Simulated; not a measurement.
Runs of the program on HfC. The structure is cubic, space group Fm-3m (No. 225). Conventional cell: a = 4.650 Å, b = 4.650 Å, c = 4.650 Å, α = 90.00°, β = 90.00°, γ = 90.00°. Hf (site symmetry m-3m) has 6 C at 2.33 Å as nearest neighbours. Around C (site symmetry m-3m) lie 6 Hf at 2.33 Å.

| task | level | potentials or basis | spin | U | fixed moment (μB) | cell | k mesh | cutoff (eV) | smearing | start of the occupations | double counting | hubbard projectors | basis error allowed | gap on the mesh (eV) | pressure (GPa) | moment (μB) | V0 of scaled cells (Å³/atom) | B0 (GPa) |
| --- | --- | --- | --- | --- | --- | --- | --- | --- | --- | --- | --- | --- | --- | --- | --- | --- | --- | --- |
| equation of state | PBE | all-electron LAPW, scalar-relativistic | off | - | - | as given | 10 × 10 × 10 | - | fermi-dirac 0.05 eV | - | - | - | 0.0005 eV/atom | - | - | - | 12.58 | 233 |
| elastic constants | B88-PBE | all-electron LAPW, inner shells corrected to Dirac's equation | collinear, random start | - | - | as given | 8 × 8 × 8 | 324 | fermi-dirac 0.05 eV | - | - | - | 0.001 eV/atom | none | 0.2 | 0.00 | - | - |
| equation of state | r2SCAN+D4 | all-electron LAPW, scalar-relativistic | collinear, ferromagnetic start | - | - | as given | 10 × 10 × 10 | - | fermi-dirac 0.05 eV | - | - | - | 0.0005 eV/atom | - | - | - | (b) | (c) |
| phonons | r2SCAN+D3(BJ) | all-electron PAW datasets made for the crystal | collinear, random start | - | - | as given | 10 × 10 × 10 | 400 | gaussian 0.15 eV | - | - | - | - | none | - | 0.00 | - | - |
| relaxation of the atoms | PBEsol+D4+U | all-electron LAPW, scalar-relativistic | off | Hf d U = 1 eV | - | atoms relaxed from: atoms moved at random, drawn with an rms of 0.1 Å | 8 × 8 × 8 | - | fermi-dirac 0.15 eV | auto | fll | ortho-atomic | 0.001 eV/atom | none | -6.9 | - | - | - |
| equation of state | PBE | all-electron LAPW, inner shells corrected to Dirac's equation | collinear, ferromagnetic start | - | 1.0 | as given | 10 × 10 × 10 | - | gaussian 0.1 eV | - | - | - | 0.001 eV/atom | - | - | - | 12.83 | (a) |
| single point | PBE | all-electron LAPW, scalar-relativistic | off | - | - | as given | 10 × 10 × 10 | 303 | fermi-dirac 0.05 eV | - | - | - | 0.001 eV/atom | none | 0.3 | - | - | - |

Task: Fill in the values left out.

Result: (a) 220; (b) 12.44; (c) 247.

Caveats: the program listed the state as in doubt (some runs); the k mesh is thin for a metal, which can move the energy by tens of meV per atom (some runs); pairwise dispersion overbinds metals, which lowers pressure and volume (some runs); elastic constants of metals need much finer meshes, so these are rough (some runs); the starting moments weren't kept (some runs); the dispersion damping was fitted for another functional or another form of the correction (some runs); U is the effective U less J, on atomic orbitals that reach past the spheres (some runs).

A k mesh can miss the band edges, and the runs leave out spin-orbit coupling on Hf.

A gap of «none» marks a metal or a gap under the smearing width.

The runs don't all hold the same shells in valence.

Wall times: PBE single point (2 atoms), 21 s; B88-PBE elastic-constant run (2 atoms), 50 s; r2SCAN+D3(BJ) phonon run, 2 min; PBE equation of state (2 runs, 2 atoms), 92 s to 2.6 min each; PBEsol+D4+U relaxation (2 atoms), 2.7 min; r2SCAN+D4 equation of state (2 atoms), 2.9 min. They ran on one thread of AMD EPYC 9R45 (Zen 5) or Arm Neoverse N1. Each time covers all that its run computed. The hosts were shared with other jobs. The program was a development build.
